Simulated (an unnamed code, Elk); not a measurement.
Core levels of ZnCu

```
Zn Cu
1.0
     2.94500    0.00000    0.00000
     0.00000    2.94500    0.00000
     0.00000    0.00000    2.94500
Zn Cu
1 1
Direct
  0.50000 0.50000 0.50000
  0.00000 0.00000 0.00000
```

Atoms are numbered in the order listed.

The cell is COD entry 9008814, as deposited and not checked against the literature; nothing was relaxed.

Computed with Elk 11.2.3 with local patches, DFT, PBE, all-electron APW+lo, Dirac cores, scalar-relativistic bands.

Sampling and basis: a Γ-centred 11×11×11 k mesh, Fermi–Dirac smearing of 0.0816 eV, R·Kmax = 8 on the mean sphere radius, lmax = 10, no spin polarisation; the unnamed code's LAPW agrees with Elk's plain run of this crystal in finding no gap (where the two part, Elk's levels and gaps are left out).

Levels are Kohn–Sham eigenvalues in eV below the Fermi level. Cores are solved by the Dirac equation on point nuclei, without Breit or QED terms; the bands are scalar-relativistic. These are initial-state values: measured binding energies are usually larger (except deep s levels of the heaviest atoms), while splittings and shifts carry over better.

Zn1 (sphere radius 2.22 bohr, 28.63 e inside): 1s 9520.4, 2s 1155.08, 2p1/2 1016.85, 2p3/2 992.98, 3s 126.24
Cu2 (sphere radius 2.22 bohr, 27.86 e inside): 1s 8847.3, 2s 1060.77, 2p1/2 929.02, 2p3/2 908.53, 3s 112.95

Task: What are the spin–orbit splittings of the core shells of Zn1?

Result: 2p 23.9 eV.

Shifts from these values (positive: deeper below the Fermi level) under changes of the run:

```csv
change,Zn1 1s (eV),Zn1 3s (eV),Cu2 1s (eV),Cu2 3s (eV)
volume scaled by 0.97,+0.05,+0.06,+0.07,+0.08
volume scaled by 1.03,-0.04,-0.05,-0.06,-0.08
volume scaled by 1.06,-0.08,-0.10,-0.12,-0.15
functional revPBE,+0.75,+0.11,+0.74,+0.10
functional PBEsol,-8.54,-0.37,?,?
volume scaled by 0.9405,+0.10,+0.13,+0.14,+0.17
```

Task: What belongs in the row "functional PBEsol", column "Cu2 3s (eV)"?

Result: -0.33.

Task: Give the missing entry: row "functional PBEsol", column "Cu2 1s (eV)".

Result: -8.19.

Wall time of the runs with 2 atoms in the input: unnamed code, 44 s. They ran on one thread of various Arm Neoverse and Intel Xeon processors (where recorded). Each time covers all that its run computed. Some hosts were shared, so the times are rough. The unnamed code was a development build.
